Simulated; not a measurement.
## La2MgGeO6, space group R3: a conversion between chain and input file, step by step

Computed with the Python package of the program (0.2.0).

Typed at the interpreter:
```pycon
>>> from pathlib import Path
>>> import dft
>>> from ase import Atoms
>>> FUNCTIONAL = "r2SCAN"
>>> KMESH = (4, 4, 4)
>>> OCCUPATIONS = "fixed"
>>> atoms = Atoms(
...     ["La", "La", "Mg", "Ge", "O", "O", "O", "O", "O", "O"],
...     scaled_positions=[
...         (0.752, 0.752, 0.752),
...         (0.248, 0.248, 0.248),
...         (0.0, 0.0, 0.0),
...         (0.503, 0.503, 0.503),
...         (0.69, 0.255, 0.789),
...         (0.789, 0.69, 0.255),
...         (0.255, 0.789, 0.69),
...         (0.208, 0.324, 0.735),
...         (0.735, 0.208, 0.324),
...         (0.324, 0.735, 0.208),
...     ],
...     cell=[
...         (2.75625, 1.59132, 4.44317),
...         (-2.75625, 1.59132, 4.44317),
...         (0.0, -3.18264, 4.44317),
...     ],
...     pbc=True,
... )
>>> crystal = dft.Crystal.from_ase(atoms)
>>> len(crystal.resolved().sites)
10
>>> setup = crystal.calculation()
>>> setup = setup.functional(FUNCTIONAL)
>>> setup = setup.pseudopotentials("paw")
>>> setup = setup.kpoints(*KMESH)
>>> setup = setup.occupations(OCCUPATIONS).phonons("dfpt", mesh=2)
>>> Path("written.yaml").write_text(setup.to_yaml())
988
>>> back = dft.Calculation.from_yaml("written.yaml")
>>> print(back.to_python())
(
    az.Lattice.of(((2.75625, 1.59132, 4.44317), (-2.75625, 1.59132, 4.44317), (0.0, -3.18264, 4.44317)))
    .atom("La", (0.7520000000000001, 0.752, 0.752))
    .atom("La", (0.24799999999999997, 0.24799999999999997, 0.24799999999999997))
    .atom("Mg", (0.0, 0.0, 0.0))
    .atom("Ge", (0.503, 0.503, 0.503))
    .atom("O", (0.69, 0.25499999999999995, 0.789))
    .atom("O", (0.789, 0.69, 0.25499999999999995))
    .atom("O", (0.25500000000000006, 0.789, 0.69))
    .atom("O", (0.20799999999999996, 0.32399999999999995, 0.735))
    .atom("O", (0.735, 0.20799999999999996, 0.324))
    .atom("O", (0.324, 0.735, 0.20800000000000005))
    .calculation()
    .kpoints(4, 4, 4)
    .functional("r2scan")
    .pseudopotentials(kind="paw")
    .occupations(method="fixed")
    .phonons(method="dfpt", mesh=(2, 2, 2))
)
>>> print("same input:", back.to_yaml() == setup.to_yaml())
same input: True
```

File `written.yaml` afterwards:
```yaml
crystal:
  lattice:
    - [2.75625, 1.59132, 4.44317]
    - [-2.75625, 1.59132, 4.44317]
    - [0.0, -3.18264, 4.44317]
  atoms:
    - { symbol: La, position: [0.7520000000000001, 0.752, 0.752] }
    - { symbol: La, position: [0.24799999999999997, 0.24799999999999997, 0.24799999999999997] }
    - { symbol: Mg, position: [0.0, 0.0, 0.0] }
    - { symbol: Ge, position: [0.503, 0.503, 0.503] }
    - { symbol: O, position: [0.69, 0.25499999999999995, 0.789] }
    - { symbol: O, position: [0.789, 0.69, 0.25499999999999995] }
    - { symbol: O, position: [0.25500000000000006, 0.789, 0.69] }
    - { symbol: O, position: [0.20799999999999996, 0.32399999999999995, 0.735] }
    - { symbol: O, position: [0.735, 0.20799999999999996, 0.324] }
    - { symbol: O, position: [0.324, 0.735, 0.20800000000000005] }
kpoints:
  mp_grid:
    grid: [4, 4, 4]
hamiltonian:
  xc: r2scan
  pseudopotentials:
    kind: paw
scf:
  occupations:
    method: fixed
phonons:
  method: dfpt
  qmesh: [2, 2, 2]
```

The input is only written out: it wasn't run, and its settings aren't tested. Fixed occupations are right only where the crystal has a gap.

Run time: the run behind this (10 atoms in its input) took 0.5 s of wall time on one thread of Arm Neoverse V1. The host was shared, so the time is rough. The program was a development build.
